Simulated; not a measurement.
Here is a calculation.

Contents of input.yaml:

```yaml
crystal:
  lattice:
    - [3.9012, 0.0, 0.0]
    - [0.0, 3.9012, 0.0]
    - [0.0, 0.0, 3.9012]
  atoms:
    - { symbol: Ta, position: [0.0, 0.0, 0.0] }
    - { symbol: F, position: [0.0, 0.0, 0.5] }
    - { symbol: F, position: [0.0, 0.5, 0.0] }
    - { symbol: F, position: [0.5, 0.0, 0.0] }
kpoints:
  mp_grid: { grid: [7, 7, 7] }
scf:
  occupations: { method: fermi_dirac, width: 0.05 }
hamiltonian:
  xc: pbesol
  pseudopotentials: { kind: all_electron, lapw: { basis_error: 0.001 } }
output:
  forces: true
  stress: true
  eigenvalues: true
  populations: true
```

Potentials or basis: all-electron LAPW, scalar-relativistic.

Command:

```sh
$ dft run input.yaml --threads 2 --pin off --max-ram 8192MiB --backend cpu --events-out ev --progress --plain --runs-dir out
```

(1) Predict the pressure.

(2) Predict the Loewdin charges.

(3) What does it give for the band gap on the k mesh?

Answers

(1) 20.5 GPa.

(2) Ta +1.15; F -0.35 e.

(3) none (metal or under the smearing width).

Caveat: so large a pressure means that the cell lies far from this level's equilibrium, or that cutoff or potentials fall short.

Time and hardware: the PBEsol single point behind this (4 atoms in its input) took 16 s of wall time on 2 threads of Arm Neoverse V2, with a peak memory of 0.51 GiB. The host was shared, and the program was a development build.
